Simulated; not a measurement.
Geometry optimisation: input, command and trajectory.

```yaml
crystal:
  lattice:
    - [-1.577, 1.577, 3.9525]
    - [1.577, -1.577, 3.9525]
    - [1.577, 1.577, -3.9525]
  atoms:
    - { symbol: Ta, position: [0.0, 0.0, 0.0] }
    - { symbol: Ni, position: [0.333, 0.333, 0.0] }
    - { symbol: Ni, position: [0.667, 0.667, 0.0] }
basis:
  ecutwfc: 420
kpoints:
  mp_grid: { grid: [18, 18, 18] }
hamiltonian:
  xc: pbe
scf:
  occupations: { method: gaussian, width: 0.1 }
output:
  forces: true
  stress: true
  eigenvalues: true
relax:
  adjacent_minimum: "off"
  f_tol: 0.01
  max_steps: 40
```

```bash
dft run input.yaml --threads 1 --pin off --max-ram 2560MiB --backend cpu --events-out ev --progress --plain --runs-dir out
```

Theory: DFT PBE, scalar-relativistic, plane waves, PAW.

Of 3 frames 3 are shown, positions in Å and forces in eV/Å; the SCF threshold varies from step to step. Spin polarisation was left out; whether the Ni atoms would carry moments isn't shown by this run.

```xyz
3
Lattice="-1.5770 1.5770 3.9525 1.5770 -1.5770 3.9525 1.5770 1.5770 -3.9525" Properties=species:S:1:pos:R:3:forces:R:3 pbc="T T T" step=1 free_energy_over_end_meV_per_atom=0.10
Ta    0.0000    0.0000    0.0000    0.0000    0.0000    0.0000
Ni    0.0000    0.0000    2.6324    0.0000    0.0000    0.0635
Ni    0.0000    0.0000    5.2726    0.0000    0.0000   -0.0635
3
Lattice="-1.5770 1.5770 3.9525 1.5770 -1.5770 3.9525 1.5770 1.5770 -3.9525" Properties=species:S:1:pos:R:3:forces:R:3 pbc="T T T" step=2 free_energy_over_end_meV_per_atom=0.02
Ta    0.0000    0.0000    0.0000    0.0000    0.0000    0.0000
Ni    0.0000    0.0000    2.6350    0.0000    0.0000    0.0289
Ni    0.0000    0.0000    5.2700    0.0000    0.0000   -0.0289
3
Lattice="-1.5770 1.5770 3.9525 1.5770 -1.5770 3.9525 1.5770 1.5770 -3.9525" Properties=species:S:1:pos:R:3:forces:R:3 pbc="T T T" step=3 free_energy_over_end_meV_per_atom=0.00
Ta    0.0000    0.0000    0.0000    0.0000    0.0000    0.0000
Ni    0.0000    0.0000    2.6371    0.0000    0.0000   -0.0001
Ni    0.0000    0.0000    5.2679    0.0000    0.0000    0.0001
```

The run took 29 s on 1 thread of AMD EPYC 9R45 96-Core Processor (Zen 5), on a shared host, peak memory 0.73 GiB.

Spin–orbit coupling is left out, which can shift energies with elements as heavy as these.